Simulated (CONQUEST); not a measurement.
Sr:

```
Sr
1.0
     4.30253    0.00000    0.00000
     0.00000    4.30253    0.00000
     0.00000    0.00000    6.08470
Sr
2
Cartesian
  0.0000 0.0000 0.0000
  2.1513 2.1513 3.0423
```

Base run:

```yaml
Program: CONQUEST 1.3
Functional: PBE
Potentials_or_basis: PseudoDojo NC PBE, DZ, grid cutoff 120 Ha
k_mesh: 6 × 6 × 5
Occupations: fermi-dirac, width 0.05 eV
Spin: no spin polarisation
```

Its results: band gap on the k mesh 12.70 eV; pressure 2.6 GPa.

Q: The run is repeated on the same cell with these changes: potentials or basis from PseudoDojo NC PBE, DZ, grid cutoff 120 Ha to PseudoDojo NC PBE, SZP, grid cutoff 120 Ha. What comes out?

A: Band gap on the k mesh none (metal or under the smearing width); pressure -0.1 GPa.

Caveats: the atomic basis is small; the basis of atomic orbitals isn't converged, which shifts pressures, moduli and gaps; the run breaks the cell's symmetry a little; an odd mesh through Γ misses points on the zone boundary, where band edges often lie (some runs).

Of two timed runs behind this (PBE single point), the shorter took 7.4 s of wall time and the longer 18 s, on one thread of AMD EPYC 9R45 (Zen 5). Launch command: `OMP_NUM_THREADS=1 Conquest`. The hosts were shared with other jobs, which can slow a run.
